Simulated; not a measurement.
Take a crystal in which Tl has been replaced by In on all its sites, with the cell rescaled by a rough guess (in some cases also distorted within its space group) and nothing relaxed:

```
In Cl
1.0
     1.98851   -6.07128    0.00000
     1.98851    6.07128    0.00000
     0.00000    0.00000    4.94043
In Cl
2 2
Cartesian
  1.9885 1.4570 3.7053
  1.9885 -1.4570 1.2351
  1.9885 -4.3151 1.2351
  1.9885 4.3151 3.7053
```

Computed with an electronic-structure code, DFT PBE, scalar-relativistic, plane waves, PAW.

Settings: cutoff 420 eV, Γ-centred mesh 8×8×6 on the computed 4-atom cell, Gaussian smearing of 0.02 eV; no spin polarisation.

Task: What pressure does the cell carry?

Result: The pressure is 0.9 GPa (positive in compression), so the cell would expand.

Task: Is it a metal on this mesh?

Result: No: the gap is 1.44 eV, the least direct gap 1.44 eV.

Task: What is its energy against the elements in their standard states?

Result: -0.842 eV/atom at this unrelaxed geometry, with the elements in the same functional.

Time and hardware: 3 timed runs behind this took 5.9 to 31 s of wall time each, on one thread (processor not recorded). Among them: PBE single point, 6.5 s. The program was a development build.
